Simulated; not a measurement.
Here is a calculation.

The input input.yaml:

```yaml
crystal:
  lattice:
    - [3.771, 0.0, 0.0]
    - [-1.8855, 3.2657817977, 0.0]
    - [0.0, 0.0, 4.098]
  atoms:
    - { symbol: Yb, position: [0.0, 0.0, 0.0], spin: 1.0 }
    - { symbol: Si, position: [0.6666666667, 0.3333333333, 0.5] }
    - { symbol: Si, position: [0.3333333333, 0.6666666667, 0.5] }
hamiltonian:
  xc: pbe
  pseudopotentials: { kind: paw }
magnetization:
  spin_polarized: true
kpoints:
  mp_grid: { grid: [8, 8, 7] }
scf:
  occupations: { method: fermi_dirac, width: 0.05 }
output:
  forces: true
  stress: true
  eigenvalues: true
```

Potentials or basis: built-in PAW.

Command:

```bash
$ dft run input.yaml --threads 2 --pin off --max-ram 5632MiB --backend cpu --events-out ev --progress --plain --runs-dir out
```

(1) What does it give for the pressure?

(2) What does it give for the band gap on the k mesh?

(3) Estimate the absolute moment.

Answers

(1) 15.0 GPa.

(2) none (metal or under the smearing width).

(3) 0.00 μB per cell.

Caveat: spin-orbit coupling is left out, which moves the levels of the heavy elements; without U or exact exchange the f levels are misplaced, which can close gaps and shift moments and volumes; the starting moments weren't kept.

The PBE single point behind this (3 atoms in its input) took 4.1 s on 2 threads of Intel Xeon Platinum 8259CL (Skylake/Cascade Lake), with a peak memory of 0.4 GiB. The host was shared with other jobs. The program was a development build.
